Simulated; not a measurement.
## TlPd₃, a database entry at a rescaled volume

```yaml
crystal:
  lattice:
    - [0.00000, 4.17471, 0.00000]
    - [4.17471, 0.00000, 0.00000]
    - [2.08736, 2.08736, -3.77446]
  atoms:
    - { symbol: Tl, position: [0.00000, 0.00000, 0.00000] }
    - { symbol: Pd, position: [0.75000, 0.25000, 0.50000] }
    - { symbol: Pd, position: [0.25000, 0.75000, 0.50000] }
    - { symbol: Pd, position: [0.50000, 0.50000, 0.00000] }
```

Single point with PBE, no spin polarisation. Cutoff 420 eV, PAW datasets, 9×9×9 Γ-centred k mesh, fermi-dirac filling (width 0.1 eV).

Question: How is the charge shared?

Answer: Bader charges in e: Tl +0.43, Pd -0.14. In the mean Tl gives up most and Pd takes most.

Question: Are the atoms at rest?

Answer: The forces vanish by the symmetry of the sites.

Question: What happens at the Fermi level?

Answer: It is a metal, with about 1.8 states/eV a cell as the mean within 0.25 eV of the Fermi level, mostly Pd d (66 %) and Tl p (24 %).

Question: What is the formation energy?

Answer: -0.19 eV an atom against the elements' usual phases (free molecules for gases, crystals otherwise, with no correction for O₂ or N₂), so it is bound against them; other compounds may still compete. Relaxing would lower it.

Question: Describe some of the short contacts.

Answer: Tl–Pd at 2.81 Å: least valence density 0.29 e/Å³ and ELF 0.21 there. Pd–Pd at 2.81 Å: least valence density 0.27 e/Å³ and ELF 0.20 there. These are pseudo-fields; inside the PAW spheres they differ from the all-electron ones.

Origin: a database entry at a rescaled volume.

Run time: the run behind this (4 atoms in its input) needed 22 s of wall time on one thread (processor not recorded). The program was a development build.
